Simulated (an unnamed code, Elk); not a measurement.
**TiAu: Fourier components of the all-electron density**

```
CELL_PARAMETERS angstrom
3.25400 0.00000 0.00000
0.00000 3.25400 0.00000
0.00000 0.00000 3.25400
ATOMIC_POSITIONS crystal
Ti 0.50000 0.50000 0.50000
Au 0.00000 0.00000 0.00000
```

Atoms are numbered in the order listed.

The cell is COD entry 1510312, as deposited and not checked against the literature; nothing was relaxed.

Spin polarisation is left out, and whether a magnetic state lies lower isn't shown here.

No spin–orbit coupling, which matters for the heavy atoms here.

The calculation used DFT, PBE, all-electron APW+lo, Dirac cores, scalar-relativistic bands in Elk 11.2.3 with local patches.

The runs use a Γ-centred 9×9×9 k mesh, Fermi–Dirac smearing of 0.0816 eV, R·Kmax = 8 on the mean sphere radius, lmax = 10, no spin polarisation; the unnamed code's LAPW agrees with Elk's plain run of this crystal in finding no gap (where the two part, Elk's levels and gaps are left out).

|F| is in electrons for the cell listed above (2 atoms), for atoms at rest (no thermal factor, no anomalous dispersion); h k l refer to that cell's reciprocal vectors, one member of each set of equal d and |F|.

```
 h k l  count   d (Å)  sin θ/λ (1/Å)  F modulus (e)
 1 0 0      6  3.2540          0.154          53.39
0 1 -1     12  2.3009          0.217          80.95
1 1 -1      8  1.8787          0.266              ?
 2 0 0      6  1.6270          0.307          71.70
 1 0 2     24  1.4552          0.344          44.14
 1 1 2     24  1.3284          0.376              ?
0 2 -2     12  1.1505          0.435          60.77
1 2 -2     24  1.0847          0.461          39.29
 0 3 0      6  1.0847          0.461          39.34
3 0 -1     24  1.0290          0.486          57.10
 3 1 1     24  0.9811          0.510          37.45
2 -2 2      8  0.9393          0.532              ?
```

Q: Fill in the row 2 -2 2.

A: |F| = 54.06 e.

Q: Fill in the row 1 1 -1.

A: |F| = 47.70 e.

Q: Fill in the row 1 1 2.

A: |F| = 65.47 e.

Q: What is F(000)?

A: The number of electrons in the cell, 101.

Wall-clock times with 2 atoms in the input: unnamed code, 30 s on one thread of AMD EPYC 7R13 (Zen 3). The unnamed code was a development build.
